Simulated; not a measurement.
## Mn3Si under changes of volume

One of the cells (11.709 Å³/atom); the others are scaled copies at fixed shape and fractional positions:

```
CELL_PARAMETERS angstrom
0.00000 2.86100 2.86100
2.86100 0.00000 2.86100
2.86100 2.86100 0.00000
ATOMIC_POSITIONS crystal
Mn 0.75000 0.75000 0.75000
Mn 0.25000 0.25000 0.25000
Mn 0.50000 0.50000 0.50000
Si 0.00000 0.00000 0.00000
```

```yaml
Program: an electronic-structure code
Functional: r2SCAN
Potentials_or_basis: all-electron LAPW, scalar-relativistic
Cutoff: 282 eV (chosen from the basis error)
Basis_error_allowed: 0.002 eV/atom
k_mesh: 8 × 8 × 8
Occupations: fermi-dirac, width 0.05 eV
Spin: collinear spin, ferromagnetic start
Starting_moments: "[4.0, 4.0, 4.0, 0.0] μB"
```

| volume (Å³/atom) | energy over the lowest point (meV/atom) | pressure (GPa) | moment (μB per cell) |
| --- | --- | --- | --- |
| 11.007 | 94.79 | -3.7 | 3.00 |
| 11.241 | 0.00 | 0.2 | 1.00 |
| 11.475 | 2.74 | -3.7 | 1.00 |
| 11.709 | 7.37 | -4.7 | 1.00 |
| 11.943 | ? | ? | ? |
| 12.177 | 27.38 | -8.5 | 1.00 |
| 12.412 | 41.19 | -9.9 | 0.97 |

Question: What does the run at 11.943 Å³/atom give?

Answer: Energy over the lowest point 15.98 meV/atom; pressure -6.8 GPa; moment 1.00 μB per cell.

The energies don't lie on one smooth curve, so no fit is given. The run at 11.007 Å³/atom lies farthest off; its moment of 3.00 μB against 0.97 to 1.00 μB shows that it ended in another magnetic state.

Energies are extrapolated to zero smearing.

Caveats: the starting moments weren't kept (some runs).

Cost: 7 timed runs behind this (r2SCAN single point; inputs of 4 atoms) needed 66 s to 2.9 min of wall time each (median 2.4 min), on 4 threads of Intel Xeon Platinum 8488C (Sapphire Rapids). Launch command: `dft run input.yaml --threads 4 --pin off --max-ram 12288MiB --backend cpu --events-out ev --progress --plain --runs-dir out`. The hosts were shared with other jobs. The program was a development build.
